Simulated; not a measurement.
## Mo2N: do energies and stresses tell the same story?

The calculation used DFT r2SCAN, scalar-relativistic, plane waves, PAW.

Plane waves to 500 eV, a k mesh through Γ of 12×12×12 on the computed 6-atom cell and Gaussian smearing (0.10 eV); no spin polarisation.

Relaxed cell: I4_1/amd, a = 4.254 Å, b = 4.254 Å, c = 7.929 Å, α = 90.00°, β = 90.00°, γ = 90.00°, 6 atoms in the primitive cell. Whether it is the stable form of this composition wasn't checked.

Energies at zero smearing and pressures from the stress tensor, at volumes with shape and atoms relaxed:
```
V (Å³/atom) E − E(first) (meV/atom) P (GPa)
     11.241                     0.00    22.32
     11.600                   -36.02    10.25
     11.959                   -47.10     0.00
     12.317                   -37.04    -8.68
     12.676                    -9.09   -16.01
```

Q: Check P = −dE/dV between neighbouring volumes, and get the bulk modulus from the pressures alone.

A: With 1 eV/Å³ = 160.2 GPa:
```json
{"middle V (Å³/atom)": "11.420", "−ΔE/ΔV (GPa)": "16.087", "mean P (GPa)": "16.284"}
{"middle V (Å³/atom)": "11.779", "−ΔE/ΔV (GPa)": "4.947", "mean P (GPa)": "5.125"}
{"middle V (Å³/atom)": "12.138", "−ΔE/ΔV (GPa)": "-4.493", "mean P (GPa)": "-4.337"}
{"middle V (Å³/atom)": "12.497", "−ΔE/ΔV (GPa)": "-12.481", "mean P (GPa)": "-12.341"}
```

The two differ by 0.20 GPa at most. The mean of two end pressures misses the average over a step by about ΔV² P″/12, up to 0.16 GPa here; with that taken off 0.04 GPa remains. The stress is the derivative of the free energy, not of the energy at zero smearing, and with free energies 0.00 GPa remains. Around V = 11.959 Å³/atom, the two neighbours give B = −V ΔP/ΔV = 11.959 × 18.92 / 0.718 = 315.4 GPa, against B0 = 313.9 GPa from the Birch–Murnaghan fit of the energies.

A ferromagnetic start lost its moments in a first run, so spin was left out; other magnetic orders weren't tried.

Cost: 6 runs of about 17 core-minutes in all, on Intel Xeon Platinum 8488C (Sapphire Rapids) (shared hosts).